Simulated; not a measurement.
## Cr: the effect of functional

The system is Cr.

```
Cr
1.0
     1.14705   -2.46703    0.00000
     1.14705    2.46703    0.00000
     0.00000    0.00000    4.06431
Cr
2
Direct
  0.87053 0.12947 0.75000
  0.12947 0.87053 0.25000
```

This isn't the form of Cr at room conditions, which is bcc.

Alike in all runs:

* Program: an electronic-structure code
* Task: equation of state
* Potentials or basis: all-electron LAPW, scalar-relativistic
* Basis error allowed: 0.001 eV/atom
* k mesh: 13 × 13 × 7
* Occupations: fermi-dirac, width 0.05 eV
* Spin: collinear spin, ferromagnetic start
* Starting moments: [3.0, 3.0] μB

Task: One run gave: V0 of scaled cells 11.42 Å³/atom; B0 260 GPa. Which functional did it use?
A. r2SCAN
B. PBEsol
C. LDA

Result: B.

```csv
functional,V0 of scaled cells (Å³/atom),B0 (GPa)
LDA,11.10,279
PBEsol,11.42,260
r2SCAN,11.60,256
```

Caveats: the cell was scaled at fixed shape and fractional positions, which overstates the stiffness of a crystal with free parameters, most of all of layers and chains; the starting moments weren't kept.

Wall-clock times with 2 atoms in the input: LDA equation of state, 9 min; PBEsol equation of state, 9.8 min; r2SCAN equation of state, 17 min. They ran on 2 threads of Arm Neoverse N1. This isn't a like-for-like benchmark. The hosts were shared with other jobs. The program was a development build.
